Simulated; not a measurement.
**Fe: checking an input**

System: Fe, a measured crystal structure (space group Fm-3m); the cell holds 1 atom. Source: COD entry 9014056; the sample's temperature and pressure aren't taken into account, and it need not be the stable phase.

All numbers below come from DFT, PBE, PAW, plane waves, scalar-relativistic in a development build ahead of 0.2.0.

```yaml
crystal:
  lattice:
    - [0.0, 1.7905, 1.7905]
    - [1.7905, 0.0, 1.7905]
    - [1.7905, 1.7905, 0.0]
  atoms:
    - { symbol: Fe, position: [0.0, 0.0, 0.0], spin: 4.0 }
magnetization:
  spin_polarized: true
hamiltonian:
  xc: pbe
  pseudopotentials: { kind: paw }
basis:
  ecutwfc: 420
kpoints:
  mp_grid: { grid: [15, 15, 15] }
scf:
  occupations: { method: fixed }
  lower_state_search: "off"
  max_iter: 60
output:
  forces: true
  stress: true
```

With one magnetic atom in the cell its copies can only be parallel; orders in a larger cell may lie lower. Only one magnetic start was run, with no search, so the state need not be the lowest.

The run was started with:
```sh
dft run input.yaml --threads 2 --pin off --max-ram 5120MiB --backend cpu --events-out ev --progress --plain --runs-dir out
```

Machine: 2 threads of Intel(R) Xeon(R) 6975P-C (Granite Rapids), on a shared host.

Q: Does the program run this input?

A: No, it refuses it: inconsistent input (scf.occupations.method, magnetization): a σ = 0 step fill (method: fixed, or a smearing width below the step floor) with no hard lock on the total moment puts the same N_el/2 bands in each spin channel, which gives a total moment of zero, but the starting moments sum to +4.0000 μB; make the starting moments (crystal.atoms[].spin / magnetization.per_species / magnetization.initial_magnetization) sum to zero, or set magnetization.spin_locking.lock_magnetization: hard with an even integer magnetization.initial_magnetization, or use a smearing method with a finite width, such as fermi_dirac

Q: What has to change?

A: The setting at fault is “fixed occupations”: with Fermi–Dirac smearing of 0.1 eV and the automatic number of bands the same cell converges in 11 iterations, spin-polarised, site moments Fe1 2.31 μB, total 2.27 μB per cell, no gap on the k-mesh. Changes that cure it: Fermi–Dirac smearing of 0.1 eV (11 iterations).
